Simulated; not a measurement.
**Ionic part of the dielectric constant of MgBr2 at 10 GPa, mode by mode**

Computed with DFT PBEsol, scalar-relativistic, plane waves, PAW. Plane waves to 420 eV; Γ-centred k mesh 9×9×4; fixed occupations. No spin polarisation. Phonons by linear response, acoustic sum rule imposed.

The structure is trigonal, space group P-3m1 (No. 164). The conventional cell has a = 3.583 Å, b = 3.583 Å, c = 5.615 Å, α = 90.00°, β = 90.00°, γ = 120.00°. Mg (site symmetry -3m) is surrounded by 6 Br at 2.56 Å. Around Br (site symmetry 3m) lie 3 Mg at 2.56 Å.

 The run warned that the force constants aren't converged on this k mesh, so the frequencies and all that is formed from them are rough.

The primitive cell has V = 62.44 Å³ and ε∞,yy = 4.187. Each polar mode adds Δε = (4.92064×10⁷/V)·S/ν² along y, with S its oscillator strength in e²/amu, ν in cm⁻¹ and V in Å³.

Question: From these modes, find each Δε and ε0,yy.
```json
{"ν (cm⁻¹)": "268.5", "S_yy (e²/amu)": "0.2286"}
```

Answer:
```csv
ν (cm⁻¹),Δε
268.5,2.50
```

The sum is 2.498, so ε0,yy = 6.68; the run's tensor has 6.68.

Question: Where do the longitudinal modes lie for a wave vector along y?

Answer: At 339 cm⁻¹. The Lyddane–Sachs–Teller product Π(ν_LO/ν_TO)² = 1.60 matches ε0/ε∞ = 1.60.

The PBEsol phonon run behind this took 85 s of wall time on one thread (processor not recorded). The program was a development build.
